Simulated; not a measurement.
## The bulk modulus of Co3W from a series of volumes

Reference cell: a structure deposited in the COD whose atoms were relaxed with PBE, the cell held.

Space group P6_3/mmc (No. 194); a = 5.1200, c = 4.1200 Å, γ = 120.00°.

| site | Wyckoff | site symmetry | x | y | z |
| --- | --- | --- | --- | --- | --- |
| Co | 6h | mm2 | 0.8377 | 0.6755 | 0.2500 |
| W | 2c | -6m2 | 0.3333 | 0.6667 | 0.2500 |

One atom of each set is listed.

Computed with an electronic-structure code: DFT, PBE, plane waves and PAW, scalar-relativistic, collinear spin, 420 eV cutoff, Γ-centred 11×11×11 k-points, Fermi–Dirac smearing 0.05 eV. Start moments as typed (μB): 2 on each Co, none on the rest.

The cell is scaled uniformly, and the ions relax again at each size.

| V/V₀ | pressure (GPa) |
| --- | --- |
| 0.94 | ? |
| 0.96 | 9.0 |
| 0.98 | 2.8 |
| 1.00 | -2.8 |
| 1.02 | -7.8 |
| 1.04 | -12.3 |
| 1.06 | -16.3 |

(1) Estimate the row at V/V₀ = 0.94 and the bulk modulus.

## Answers

(1) pressure (GPa): 16.0. Worked: a parabola in ln(V/V₀) through the other 6 rows gives 15.9 GPa there. It crosses zero pressure at V/V₀ = 0.990, the equilibrium volume of this functional, where the bulk modulus is B = −dP/d ln V = 278 GPa. The shape of the cell is held, so in this non-cubic crystal both values are those of uniform scaling, and B is an upper bound to the hydrostatic one.

The run lost most of its start moments on Co; a state with other moments may lie lower. The magnetic order is the one that the run reached from its start moments, not necessarily the measured one (the real compound may not order at all).

Cost: 7 timed runs behind this (inputs of 8 atoms) took 2.2 to 4 min of wall time each (median 3.3 min), on one thread of Intel Xeon 6975P-C (Granite Rapids). Launch command: `dft run input.yaml --threads 1 --pin off --max-ram 3072MiB --backend cpu --events-out ev --progress --plain --runs-dir out`. The hosts were shared, so the times are rough. The program was a development build.
